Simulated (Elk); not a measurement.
Runs of Elk 11.2.3 (patched build) on Bi2Te3 (Tellurobismuthite). The structure is trigonal, space group R-3m (No. 166). Conventional cell: a = 4.386 Å, b = 4.386 Å, c = 30.497 Å, α = 90.00°, β = 90.00°, γ = 120.00°. Around Bi (site symmetry 3m) lie 6 Te at 3.07 to 3.25 Å. Around Te (site symmetry 3m) lie 3 Bi at 3.07 Å. Te (site symmetry -3m) is surrounded by 6 Bi at 3.25 Å. 

```tsv
task	level	potentials or basis	band path	tasks	gmaxvr	epspot	tforce	rgkmax	gap on the mesh (eV)	largest force (eV/Å)
band structure	PBE	APW+lo	G-L-B1	[0, 21]	14	1e-06	yes	8	0.28	-
band structure	PBEsol	APW+lo	G-L-B1	[0, 21]	14	1e-06	yes	8	0.23	(a)
band structure	LDA	APW+lo	G-L-B1	[0, 21]	14	1e-06	yes	8	0.20	(b)
band structure	TB-mBJ	APW+lo	G-L-B1	[0, 21]	14	-	-	8	(c)	-
single point	PBEsol	APW+lo converged	-	[0, 33, 43, 53]	20	1e-06	yes	10	0.24	0.10
```

Alike in all rows: no spin polarisation; cell as given; k mesh 7 × 7 × 7; smearing fermi-dirac 0.05 eV.

Q: Fill in the values left out.

A: (a) 0.07; (b) 0.15; (c) 0.56.

Caveats: spin-orbit coupling is left out, which as a rule narrows the gap of such compounds by several tenths of an eV; this is a model potential without an energy functional, so only levels have meaning (some runs); an odd mesh through Γ misses points on the zone boundary, where band edges often lie (some runs).

A k mesh can miss the band edges, and the runs leave out spin-orbit coupling on Bi, Te.

Not every run made on this cell is shown here.

Wall-clock times with 5 atoms in the input: LDA band structure, 72 s; PBEsol band structure, 80 s; PBE band structure, 2.7 min; PBEsol single point, 8.9 min; TB-mBJ band structure, 19 min. They ran on 8 threads of various AMD EPYC and Intel Xeon processors. Launch command: `OMP_NUM_THREADS=8 elk`. Each time covers all that its run computed. The hosts were shared, so the times are rough.
